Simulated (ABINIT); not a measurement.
A run of ABINIT 10.8.3 (patched build) is set up as follows.

File run.abi:

```
# Pseudopotentials
pp_dirpath "./"
pseudos "Pt.GGA_PBE-JTH.xml, Se.GGA_PBE-JTH.xml, Te.GGA_PBE-JTH.xml"

# Structure
acell 3*1.0 Angstrom
rprim
     3.9076679000     0.0000000000     0.0000000000
    -1.9538339500     3.3841396700     0.0000000000
     0.0000000000     0.0000000000     5.3424151500
ntypat 3
znucl 78 34 52
natom 3
typat 1 2 3
xred
     0.3333333333     0.6666666667     0.9924856600
     0.6666666667     0.3333333333     0.7548986700
     0.0000000000     0.0000000000     0.2526146700

# Plane-wave basis
ecut 16.0
pawecutdg 32.0
pawxcdev 0

# k points
kptopt 4
ngkpt 6 6 4
nshiftk 1
shiftk 0.0 0.0 0.0

# Exchange and correlation
ixc -116133

# Bands and occupations
nband 30
occopt 3
tsmear 0.05 eV

# Spin
nspinor 2
nspden 1
pawspnorb 1

# SCF cycle
nstep 100
tolvrs 1.0e-9

# Output
iomode 3
prtwf 0
prtden 0
prteig 0
prtebands 0
enunit 1
```

Potentials or basis: JTH PAW PBE v2.0.

Command:

```sh
$ abinit run.abi > log 2>&1
```

Q: What does it give for the band gap on the k mesh?

A: None (metal or under the smearing width).

Q: Estimate the largest force.

A: 0.327 eV/Å.

Q: Predict the pressure.

A: -1.4 GPa.

Forces on the atoms (eV/Å):
```
Pt   0.000  0.000 -0.327
Se   0.000  0.000  0.024
Te   0.000  0.000  0.303
```

Caveat: the PAW data sets were made with another functional, which shifts forces and pressure a little.

Time and hardware: the PBEsol single point with spin-orbit coupling behind this (3 atoms in its input) took 5.2 min on one thread of Arm Neoverse V1. The host was shared, so the time is rough.
